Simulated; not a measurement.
Here is a calculation.

input.yaml

```yaml
crystal:
  lattice:
    - [0.0, 2.19985822, 2.19985822]
    - [2.19985822, 0.0, 2.19985822]
    - [2.19985822, 2.19985822, 0.0]
  atoms:
    - { symbol: Cr, position: [0.75, 0.75, 0.75], spin: 3.0 }
    - { symbol: "N", position: [0.0, 0.0, 0.0] }
hamiltonian:
  xc: pbesol
  pseudopotentials: { kind: paw }
magnetization:
  spin_polarized: true
kpoints:
  mp_grid: { grid: [10, 10, 10] }
scf:
  occupations: { method: fermi_dirac, width: 0.05 }
output:
  forces: true
  stress: true
elastic:
  mode: relaxed_ion
  stencil: two_point
```

Potentials or basis: built-in PAW.

Launch:

```bash
$ dft run input.yaml --threads 2 --pin off --max-ram 5632MiB --backend cpu --events-out ev --progress --plain --runs-dir out
```

Estimate the elastic constants C11, C12, C44.

263, 157, 96 GPa.

What does it give for the Voigt bulk modulus?

192 GPa.

Predict the band gap on the k mesh.

none (metal or under the smearing width).

Elastic tensor in Voigt notation (GPa, in the Cartesian axes of the cell as first typed):
```
263 157 157   0   0   0
157 263 157   0   0   0
157 157 263   0   0   0
  0   0   0  96   0   0
  0   0   0   0  96   0
  0   0   0   0   0  96
```

Caveat: the cell is more than 3 GPa from zero pressure, which shifts response properties; elastic constants of metals need much finer meshes, so these are rough; the pressure holds a Pulay correction of +0.5 GPa for the finite cutoff; a cell with one magnetic atom can't hold antiferromagnetic order, which such compounds often take; the PAW data sets come from PBE, with cores solved anew for the run's functional, which leaves a small shift of forces and pressure. With open d or f shells a metallic result of PBEsol can be an artefact of self-interaction; +U or a hybrid may open a gap.

The PBEsol elastic-constant run behind this (2 atoms in its input) took 51 s (wall time) on 2 threads of Arm Neoverse V1, with a peak memory of 0.44 GiB. The host was shared, so the time is rough. The program was a development build.
